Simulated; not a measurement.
Cell and atoms are relaxed with the symmetry kept. Start:

Space group C2/m (No. 12). a = 6.453 Å, b = 2.846 Å, c = 5.921 Å, α = 90.00°, β = 109.70°, γ = 90.00°
```
atom site symmetry x y z
  Cu    2d       2/m  0.0000  0.5000  0.5000
  Ag    2a       2/m  0.0000  0.0000  0.0000
   O    4i m  0.1275  0.0000  0.7129
```

Level of theory: DFT PBE+U, scalar-relativistic, plane waves, PAW.

Settings: cutoff 420 eV, Γ-centred mesh 16×16×8 on the computed 4-atom cell, Gaussian smearing of 0.10 eV; U_eff Cu 4.00 eV on the d shells (Löwdin-orthogonalised atomic orbitals); no spin polarisation.

Task: What does it relax to?

Result: The volume rises by 0.21 Å³/atom to 13.00 Å³/atom, and the energy falls by 0.9 meV/atom. Final structure:
```
Cu Ag O
1.0
     3.31008   -1.42016   -0.07897
     3.31008    1.42016   -0.07897
    -2.11586    0.00000    5.58323
Cu Ag O
1 1 2
Direct
  0.50000 0.50000 0.50000
  0.00000 0.00000 0.00000
  0.12226 0.12226 0.71821
  0.87774 0.87774 0.28179
```

Spin polarisation was left out, and a magnetic state may lie lower.

Timing: the PBE+U cell relaxation behind this (4 atoms in its input) took 7 min of wall time on one thread (processor not recorded). The program was a development build.
